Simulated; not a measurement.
A plane-wave DFT run (scalar-relativistic PAW potentials unless the input names others): input and command.

```yaml
crystal:
  lattice:
    - [-3.30261672, 3.30261672, 2.92151758]
    - [3.30261672, -3.30261672, 2.92151758]
    - [3.30261672, 3.30261672, -2.92151758]
  atoms:
    - { symbol: Zr, position: [0.141389663, 0.641389663, 0.7827793261] }
    - { symbol: Zr, position: [0.641389663, 0.858610337, 0.5] }
    - { symbol: Zr, position: [0.858610337, 0.358610337, 0.2172206739] }
    - { symbol: Zr, position: [0.358610337, 0.141389663, 0.5] }
    - { symbol: Ga, position: [0.75, 0.75, 0.0] }
    - { symbol: Ga, position: [0.25, 0.25, 0.0] }
basis:
  ecutwfc: 420
kpoints:
  mp_grid: { grid: [8, 8, 8] }
hamiltonian:
  xc: pbe
scf:
  occupations: { method: gaussian, width: 0.1 }
  mixing: { algorithm: broyden, beta: 1.5, ndim: 1, preconditioner: none }
  max_iter: 50
output:
  forces: true
  eigenvalues: true
  stress: true
```

```bash
dft run input.yaml --threads 1 --pin off --max-ram 1331MiB --backend cpu --events-out ev --progress --plain --runs-dir out
```

What is wrong with this input?

The program refuses it, because of mixing far too strong (scf.mixing: not typed → {"algorithm": "broyden", "beta": 1.5, "ndim": 1, "preconditioner": "none"}). Without that key it is accepted.

Abridged log:
```
Error: invalid value for `scf.mixing.beta`: must be finite and in (0, 1]; got 1.5
```